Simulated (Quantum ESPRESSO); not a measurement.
# HfN (Fm-3m) in Quantum ESPRESSO: a series of runs

One crystal, HfN, is run at these levels: BLYP, PW91, vdW-DF-cx; tasks: phonons.

Everything below comes from runs of Quantum ESPRESSO 7.5. Logs are shortened: lines on timing, memory, paths and dates and some standing lists are left out, and cuts for length are marked.

## 1. Starting point

It takes space group Fm-3m (No. 225, cubic). Conventional cell: a = 4.512 Å, b = 4.512 Å, c = 4.512 Å, α = 90.00°, β = 90.00°, γ = 90.00°. Hf (site symmetry m-3m) has 6 N at 2.26 Å as nearest neighbours. N (site symmetry m-3m) has 6 Hf at 2.26 Å as nearest neighbours.

## 2. Phonons, BLYP

pw.in reads:

```
&CONTROL
  calculation = 'scf'
  prefix = 'pwscf'
  outdir = './tmp'
  pseudo_dir = './pseudo'
  tprnfor = .true.
  tstress = .true.
  disk_io = 'low'
/
&SYSTEM
  ibrav = 0
  nat = 2
  ntyp = 2
  ecutwfc = 84
  nbnd = 15
  input_dft = 'blyp'
  occupations = 'smearing'
  smearing = 'mv'
  degauss = 0.01469973
/
&ELECTRONS
  conv_thr = 4d-10
  electron_maxstep = 120
  mixing_beta = 0.5
/
ATOMIC_SPECIES
Hf   178.4900 Hf.upf
N     14.0070 N.upf
CELL_PARAMETERS angstrom
   0.0000000000    2.2560000000    2.2560000000
   2.2560000000    0.0000000000    2.2560000000
   2.2560000000    2.2560000000    0.0000000000
ATOMIC_POSITIONS crystal
Hf     0.0000000000    0.0000000000    0.0000000000
N      0.5000000000    0.5000000000    0.5000000000
K_POINTS automatic
8 8 8 0 0 0
```

relax.in reads:

```
&CONTROL
  calculation = 'vc-relax'
  prefix = 'pwscf'
  outdir = './tmp'
  pseudo_dir = './pseudo'
  tprnfor = .true.
  tstress = .true.
  disk_io = 'low'
  nstep = 40
  forc_conv_thr = 0.0001
  etot_conv_thr = 1d-06
/
&SYSTEM
  ibrav = 0
  nat = 2
  ntyp = 2
  ecutwfc = 84
  nbnd = 15
  input_dft = 'blyp'
  occupations = 'smearing'
  smearing = 'mv'
  degauss = 0.01469973
/
&ELECTRONS
  conv_thr = 4d-10
  electron_maxstep = 120
  mixing_beta = 0.5
/
&IONS
  ion_dynamics = 'bfgs'
/
&CELL
  cell_dynamics = 'bfgs'
  press = 0
  press_conv_thr = 0.2
/
ATOMIC_SPECIES
Hf   178.4900 Hf.upf
N     14.0070 N.upf
CELL_PARAMETERS angstrom
   0.0000000000    2.2560000000    2.2560000000
   2.2560000000    0.0000000000    2.2560000000
   2.2560000000    2.2560000000    0.0000000000
ATOMIC_POSITIONS crystal
Hf     0.0000000000    0.0000000000    0.0000000000
N      0.5000000000    0.5000000000    0.5000000000
K_POINTS automatic
8 8 8 0 0 0
```

scf2.in reads:

```
&CONTROL
  calculation = 'scf'
  prefix = 'pwscf'
  outdir = './tmp'
  pseudo_dir = './pseudo'
  tprnfor = .true.
  tstress = .true.
  disk_io = 'low'
/
&SYSTEM
  ibrav = 0
  nat = 2
  ntyp = 2
  ecutwfc = 84
  nbnd = 15
  input_dft = 'blyp'
  occupations = 'smearing'
  smearing = 'mv'
  degauss = 0.01469973
/
&ELECTRONS
  conv_thr = 1d-13
  electron_maxstep = 120
  mixing_beta = 0.5
  startingpot = 'file'
  startingwfc = 'file'
/
ATOMIC_SPECIES
Hf   178.4900 Hf.upf
N     14.0070 N.upf
CELL_PARAMETERS angstrom
   0.0000000000    2.2959915743    2.2959915743
   2.2959915743    0.0000000000    2.2959915743
   2.2959915743    2.2959915743    0.0000000000
ATOMIC_POSITIONS crystal
Hf     0.0000000000    0.0000000000    0.0000000000
N      0.5000000000    0.5000000000    0.5000000000
K_POINTS automatic
8 8 8 0 0 0
```

ph.in reads:

```
phonons of HfN
&INPUTPH
  prefix = 'pwscf'
  outdir = './tmp'
  tr2_ph = 1d-18
  fildyn = 'dyn'
  niter_ph = 90
  alpha_mix(1) = 0.4
/
0.0000000000 0.0000000000 0.0000000000
```

dynmat.in reads:

```
&INPUT
  fildyn = 'dyn'
  asr = 'crystal'
  filout = 'dynmat.disp'
  fileig = 'dynmat.eig'
/
```

Potentials or basis: PseudoDojo 0.4.1 SR PBE standard.

On the command line:

```bash
> OMP_NUM_THREADS=1 pw.x -in pw.in > pw.out
> OMP_NUM_THREADS=1 pw.x -in relax.in > relax.out
> OMP_NUM_THREADS=1 pw.x -in scf2.in > scf2.out
> OMP_NUM_THREADS=1 ph.x -in ph.in > ph.out
> OMP_NUM_THREADS=1 dynmat.x -in dynmat.in > dynmat.out
```

pw.out:

```text
This program is part of the open-source Quantum ESPRESSO suite
     for quantum simulation of materials; please cite
         "P. Giannozzi et al., J. Phys.:Condens. Matter 21 395502 (2009);
         "P. Giannozzi et al., J. Phys.:Condens. Matter 29 465901 (2017);
         "P. Giannozzi et al., J. Chem. Phys. 152 154105 (2020);
     in publications or presentations arising from this work. More details at

     IMPORTANT: XC functional enforced from input :
     Exchange-correlation= BLYP
                           (   1   3   1   3   0   0   0)
     Any further DFT definition will be discarded
     Please, verify this is what you really want

     Message from routine setup:
     using ibrav=0 with symmetry is DISCOURAGED, use correct ibrav instead

     G-vector sticks info
     --------------------
     sticks:   dense  smooth     PW     G-vecs:    dense   smooth      PW
     Sum         847     847    253                16145    16145    2733

     Using Slab Decomposition

     bravais-lattice index     =            0
     lattice parameter (alat)  =       6.0291  a.u.
     unit-cell volume          =     154.9687 (a.u.)^3
     number of atoms/cell      =            2
     number of atomic types    =            2
     number of electrons       =        17.00
     number of Kohn-Sham states=           15
     kinetic-energy cutoff     =      84.0000  Ry
     charge density cutoff     =     336.0000  Ry
     scf convergence threshold =      4.0E-10
     mixing beta               =       0.5000
     number of iterations used =            8  plain     mixing
     Exchange-correlation= BLYP
                           (   1   3   1   3   0   0   0)

     celldm(1)=   6.029107  celldm(2)=   0.000000  celldm(3)=   0.000000
     celldm(4)=   0.000000  celldm(5)=   0.000000  celldm(6)=   0.000000

     crystal axes: (cart. coord. in units of alat)
               a(1) = (   0.000000   0.707107   0.707107 )
               a(2) = (   0.707107   0.000000   0.707107 )
               a(3) = (   0.707107   0.707107   0.000000 )

     reciprocal axes: (cart. coord. in units 2 pi/alat)
               b(1) = ( -0.707107  0.707107  0.707107 )
               b(2) = (  0.707107 -0.707107  0.707107 )
               b(3) = (  0.707107  0.707107 -0.707107 )

     PseudoPot. # 1 for Hf read from file:
     Hf.upf
     Pseudo is Norm-conserving + core correction, Zval = 12.0
     Generated using ONCVPSP code by D. R. Hamann
     Using radial grid of 1656 points,  8 beta functions with:
                l(1) =   0
                l(2) =   0
                l(3) =   1
                l(4) =   1
                l(5) =   2
                l(6) =   2
                l(7) =   3
                l(8) =   3

     PseudoPot. # 2 for N  read from file:
     N.upf
     Pseudo is Norm-conserving + core correction, Zval =  5.0
     Generated using ONCVPSP code by D. R. Hamann
     Using radial grid of 1058 points,  4 beta functions with:
                l(1) =   0
                l(2) =   0
                l(3) =   1
                l(4) =   1

     atomic species   valence    mass     pseudopotential
     Hf               12.00   178.49000     Hf( 1.00)
     N                 5.00    14.00700     N ( 1.00)

     48 Sym. Ops., with inversion, found

   Cartesian axes

     site n.     atom                  positions (alat units)
         1        Hf     tau(   1) = (   0.0000000   0.0000000   0.0000000  )
         2        N      tau(   2) = (   0.7071068   0.7071068   0.7071068  )

     number of k points=    29  Marzari-Vanderbilt smearing, width (Ry)=  0.0147
                       cart. coord. in units 2pi/alat
        k(    1) = (   0.0000000   0.0000000   0.0000000), wk =   0.0039062
        k(    2) = (   0.0883883   0.0883883  -0.0883883), wk =   0.0312500
        k(    3) = (   0.1767767   0.1767767  -0.1767767), wk =   0.0312500
        k(    4) = (   0.2651650   0.2651650  -0.2651650), wk =   0.0312500
        k(    5) = (  -0.3535534  -0.3535534   0.3535534), wk =   0.0156250
        k(    6) = (   0.1767767   0.0000000   0.0000000), wk =   0.0234375
[... 21 lines left out ...]
        k(   28) = (  -0.7071068   0.1767767  -0.0000000), wk =   0.0468750
        k(   29) = (  -0.7071068   0.3535534   0.0000000), wk =   0.0234375

     Dense  grid:    16145 G-vectors     FFT dimensions: (  36,  36,  36)

     Initial potential from superposition of free atoms

     starting charge      16.9981, renormalised to      17.0000
     Starting wfcs are   14 randomized atomic wfcs +    1 random wfcs

     Self-consistent Calculation

     iteration #  1     ecut=    84.00 Ry     beta= 0.50
     Davidson diagonalization with overlap
     ethr =  1.00E-02,  avg # of iterations =  4.6

     total energy              =    -133.23599978 Ry
     estimated scf accuracy    <       0.64117791 Ry

     iteration #  2     ecut=    84.00 Ry     beta= 0.50
     Davidson diagonalization with overlap
     ethr =  3.77E-03,  avg # of iterations =  2.0
[... 57 lines left out ...]
     total energy              =    -133.47981272 Ry
     estimated scf accuracy    <          7.6E-10 Ry

     iteration # 11     ecut=    84.00 Ry     beta= 0.50
     Davidson diagonalization with overlap
     ethr =  4.47E-12,  avg # of iterations =  2.0

     End of self-consistent calculation

          k = 0.0000 0.0000 0.0000 (  1989 PWs)   bands (ev):

   -43.5255 -11.9113 -11.9113 -11.9113   1.8644  16.3043  16.3043  16.3043
    18.9826  18.9826  18.9826  21.2779  21.2779  21.3822  29.3621

          k = 0.0884 0.0884-0.0884 (  2016 PWs)   bands (ev):

   -43.5165 -12.0633 -11.9240 -11.9240   2.2108  15.0229  15.5159  15.5159
    19.3263  19.4674  19.4674  22.3755  22.3755  22.3799  30.4668
[... 83 lines left out ...]
   -43.4469 -12.6532 -12.2657 -12.1869   3.1089  13.6297  14.4605  15.1791
    16.9435  24.0442  24.1343  24.3738  25.1952  27.7896  29.4596

          k = 0.0000-0.5303 0.5303 (  2033 PWs)   bands (ev):

   -43.4456 -12.5669 -12.4400 -12.1413   3.4654  13.0517  13.8854  14.3561
    18.5461  23.1743  23.6784  25.3161  25.9137  28.4136  30.5580

          k =-0.7071 0.0000 0.0000 (  2044 PWs)   bands (ev):

   -43.4440 -12.7005 -12.2187 -12.2187   2.8887  14.0108  15.6383  15.6563
    15.6563  23.3606  24.7037  24.7037  24.9457  27.3835  28.6940

          k = 0.3536 0.1768 0.0000 (  2016 PWs)   bands (ev):

   -43.4787 -12.4730 -12.1258 -12.0040   3.3620  12.2874  14.1841  14.6562
    18.6104  22.1031  22.6222  22.9455  24.7047  27.6452  32.9831

          k =-0.2652-0.4419 0.6187 (  2016 PWs)   bands (ev):
[... 16 lines left out ...]
   -43.4468 -12.5847 -12.3733 -12.1755   3.5526  12.8727  13.8424  14.1191
    19.2126  22.0642  24.3194  25.0018  26.0133  29.1008  30.5406

          k = 0.0000-0.3536 0.5303 (  2014 PWs)   bands (ev):

   -43.4498 -12.5660 -12.4070 -12.1205   3.7516  12.2973  13.7498  13.9272
    20.6828  21.0414  23.7862  24.5933  26.9414  29.9450  30.5941

          k =-0.7071 0.1768-0.0000 (  2020 PWs)   bands (ev):

   -43.4439 -12.6321 -12.2915 -12.2376   3.1852  13.9392  14.2869  14.4075
    17.7368  23.2637  24.2314  24.7112  25.6265  27.9182  29.8210

          k =-0.7071 0.3536 0.0000 (  1984 PWs)   bands (ev):

   -43.4438 -12.4640 -12.4640 -12.2563   3.5153  13.1653  13.9367  13.9367
    20.4799  20.4799  24.7188  24.8267  25.4850  29.8225  32.0690

     the Fermi energy is    19.3868 ev

!    total energy              =    -133.47981272 Ry
     estimated scf accuracy    <          1.1E-11 Ry
     smearing contrib. (-TS)   =      -0.00029581 Ry
     internal energy E=F+TS    =    -133.47951690 Ry

     The total energy is F=E-TS. E is the sum of the following terms:
     one-electron contribution =      -6.40839940 Ry
     hartree contribution      =      13.68709573 Ry
     xc contribution           =     -34.54633785 Ry
     ewald contribution        =    -106.21187538 Ry

     convergence has been achieved in  11 iterations

     Forces acting on atoms (cartesian axes, Ry/au):

     atom    1 type  1   force =     0.00000000    0.00000000    0.00000000
     atom    2 type  2   force =     0.00000000   -0.00000000   -0.00000000

     Total force =     0.000000     Total SCF correction =     0.000000

     Computing stress (Cartesian axis) and pressure

          total   stress  (Ry/bohr**3)                   (kbar)     P=      146.09
   0.00099307   0.00000000   0.00000000          146.09        0.00        0.00
   0.00000000   0.00099307   0.00000000            0.00      146.09        0.00
  -0.00000000  -0.00000000   0.00099307           -0.00       -0.00      146.09

=------------------------------------------------------------------------------=
   JOB DONE.
=------------------------------------------------------------------------------=
```

scf2.out:

```text
This program is part of the open-source Quantum ESPRESSO suite
     for quantum simulation of materials; please cite
         "P. Giannozzi et al., J. Phys.:Condens. Matter 21 395502 (2009);
         "P. Giannozzi et al., J. Phys.:Condens. Matter 29 465901 (2017);
         "P. Giannozzi et al., J. Chem. Phys. 152 154105 (2020);
[... 319 lines left out ...]
  -0.00000000   0.00000103  -0.00000000           -0.00        0.15       -0.00
  -0.00000000  -0.00000000   0.00000103           -0.00       -0.00        0.15

=------------------------------------------------------------------------------=
   JOB DONE.
=------------------------------------------------------------------------------=
```

Run time: 2.2 min. Hardware: 1 thread of Intel Xeon 6975P-C (Granite Rapids), shared host; peak memory 0.07 GiB.

What came out:

| Item | Value |
| --- | --- |
| Free energy | -1816.1396 eV |
| Relaxed volume | 12.10 Å³/atom |
| Relaxed cell | a = 3.247 Å, b = 3.247 Å, c = 3.247 Å, α = 60.00°, β = 60.00°, γ = 60.00° |
| Space group after relaxing (to 0.05 Å) | Fm-3m (No. 225) |
| Pressure after relaxing | 0.0 GPa |
| Band gap on the k mesh | none (metal or under the smearing width) |
| Highest phonon frequency at Γ | 458 cm⁻¹ |

Step by step:
| step | energy change (eV) | largest force (eV/Å) | pressure (GPa) | volume (Å³) |
| --- | --- | --- | --- | --- |
| 1 | 0.0000 | 0.0000 | 14.61 | 22.96 |
| 2 | -0.0461 | 0.0000 | -4.94 | 24.72 |
| 3 | -0.0540 | 0.0000 | -0.44 | 24.25 |
| 4 | -0.0541 | 0.0000 | 0.02 | 24.21 |
| 5 | -0.0541 | 0.0000 | 0.00 | 24.21 |

Final structure:
```yaml
crystal:
  lattice:
    - [0.00000, 2.29599, 2.29599]
    - [2.29599, 0.00000, 2.29599]
    - [2.29599, 2.29599, 0.00000]
  atoms:
    - { symbol: Hf, position: [0.00000, 0.00000, 0.00000] }
    - { symbol: N, position: [0.50000, 0.50000, 0.50000] }
```

Phonon frequencies in cm⁻¹ (negative: imaginary):
```csv
q point,frequencies
"(0.000, 0.000, 0.000)",25 25 25 458 458 458
```

Optical modes at Γ, degenerate ones joined:
```
cm⁻¹  components  symmetry  active in
 452           3       T1u         IR
```

Caveat: the mesh is thin for the phonons of a metal; the potentials were made for another functional, which shifts forces and pressure; before the sum rule the acoustic modes lie tens of cm⁻¹ from zero, a sign that the density grid also shifts the optical modes. Spin-orbit coupling is left out, which matters for the levels of Hf.

(Continued in part 2 of 3.)
